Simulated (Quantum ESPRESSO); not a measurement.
YbNi2: single point with PBE

Crystal: YbNi2.

```xyz
6
Lattice="0.0000 3.5495 3.5495 3.5495 0.0000 3.5495 3.5495 3.5495 0.0000" Properties=species:S:1:pos:R:3 pbc="T T T"
Yb    5.3243    5.3243    5.3243
Yb    3.5495    3.5495    3.5495
Ni    2.6621    0.8874    2.6621
Ni    2.6621    2.6621    0.8874
Ni    0.8874    2.6621    2.6621
Ni    0.8874    0.8874    0.8874
```

```
Program             : Quantum ESPRESSO 7.5
Task                : single point
Functional          : PBE
Potentials or basis : SSSP 1.3 efficiency PBE
Cutoff              : 748 eV
Density cutoff      : 5987 eV
k mesh              : 7 × 7 × 7
Occupations         : fermi-dirac, width 0.05 eV
Spin                : collinear spin, ferromagnetic start
Starting moments    : [2.5, 2.5, 2.5, 2.5, 2.5, 2.5] μB
Mixing beta         : 0.3
Most SCF iterations : 120
SCF threshold       : 1.2e-09 Ry
```

* Pressure: 1.6 GPa
* Band gap on the k mesh: none (metal or under the smearing width)
* Net moment: 0.49 μB per cell
* Absolute moment: 0.60 μB per cell
* Site moments: Yb +0.12; Ni +0.07 μB
* Valence electrons inside the program's atomic spheres: Yb 22.02; Ni 16.74

Levels at points of the mesh, in eV from the Fermi level:
Spin up:
```tsv
k point	band 58	band 59	band 60	band 61	band 62	band 63
(0.00, 0.00, 0.00)	-0.16	0.06	0.06	0.06	0.51	0.51
```
Spin down:
| k point | band 56 | band 57 | band 58 | band 59 | band 60 | band 61 | band 62 | band 63 | band 64 | band 65 |
| --- | --- | --- | --- | --- | --- | --- | --- | --- | --- | --- |
| (0.00, 0.00, 0.00) | -0.15 | -0.15 | -0.15 | 0.16 | 0.16 | 0.16 | 0.51 | 0.51 | 0.51 | 0.99 |

It took 30 min on 1 thread of Arm Neoverse V1, on a shared host, peak memory 1.1 GiB.

Caveat: spin-orbit coupling is left out, which moves the levels of the heavy elements; without U or exact exchange the f levels are misplaced, which can close gaps and shift moments and volumes. The state reached can hang on the start; a lower one may exist.
